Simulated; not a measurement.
# Equation of state of LaAlGe

A database entry relaxed whole under r2SCAN (I4_1md):

```yaml
crystal:
  lattice:
    - [-2.19037, 2.19037, 7.37640]
    - [2.19037, -2.19037, 7.37640]
    - [2.19037, 2.19037, -7.37640]
  atoms:
    - { symbol: La, position: [0.99972, 0.99972, 0.00000] }
    - { symbol: La, position: [0.74972, 0.24972, 0.50000] }
    - { symbol: Al, position: [0.58283, 0.58283, 0.00000] }
    - { symbol: Al, position: [0.33283, 0.83283, 0.50000] }
    - { symbol: Ge, position: [0.41575, 0.41575, 0.00000] }
    - { symbol: Ge, position: [0.16575, 0.66575, 0.50000] }
```

The cell was scaled uniformly, its shape held, and the atoms relaxed at each volume with plane-wave PAW DFT (r2SCAN, 500 eV, 10×10×10 Γ-centred mesh, fermi-dirac occupations of width 0.100 eV; no spin, no spin-orbit coupling). One row is withheld.

```json
{"volume (Å³/atom)": "22.178", "energy over the lowest (meV/atom)": "21.7", "pressure (GPa)": "5.39"}
{"volume (Å³/atom)": "22.649", "energy over the lowest (meV/atom)": "9.0", "pressure (GPa)": "3.39"}
{"volume (Å³/atom)": "23.121", "energy over the lowest (meV/atom)": "2.0", "pressure (GPa)": "1.59"}
{"volume (Å³/atom)": "23.593", "energy over the lowest (meV/atom)": "0.0", "pressure (GPa)": "-0.02"}
{"volume (Å³/atom)": "24.065", "energy over the lowest (meV/atom)": "?", "pressure (GPa)": "?"}
{"volume (Å³/atom)": "24.537", "energy over the lowest (meV/atom)": "9.0", "pressure (GPa)": "-2.73"}
{"volume (Å³/atom)": "25.009", "energy over the lowest (meV/atom)": "19.0", "pressure (GPa)": "-3.88"}
```

Problem. Fit the pressures of the other rows to the third-order Birch-Murnaghan form.

Solution. With f = [(V₀/V)^(2/3) − 1]/2 and P = 3B₀f(1 + 2f)^(5/2)[1 + 3(B₀′ − 4)f/2], least squares gives V₀ = 23.59 Å³ an atom, B₀ = 75.9 GPa and B₀′ = 4.6; the rows miss the fit by less than 0.01 GPa. The slope of the energies differs from these pressures by 0.11 GPa, since they are taken to zero smearing while pressures follow the free energy.

Problem. What does the withheld row hold?

Solution. The fit gives -1.45 GPa at 24.065 Å³; the run gave -1.45 GPa and 2.5 meV an atom.

Caveats: the shape of the cell was held, so B₀ is an upper bound where the axes differ in stiffness; 0 K, fixed nuclei; the symmetry was kept, and this need not be the phase that is stable at 0 K; one mesh for all volumes; pressure is positive in compression.

Cost: 8 timed runs behind this (inputs of 6 atoms) took 3.8 to 4.6 min of wall time each (median 4.2 min), on 2 threads of Intel Xeon Platinum 8259CL (Skylake/Cascade Lake). Launch command: `dft run input.yaml --threads 2 --pin off --max-ram 5632MiB --backend cpu --events-out ev --progress --plain --runs-dir out`. The hosts were shared with other jobs. The program was a development build.
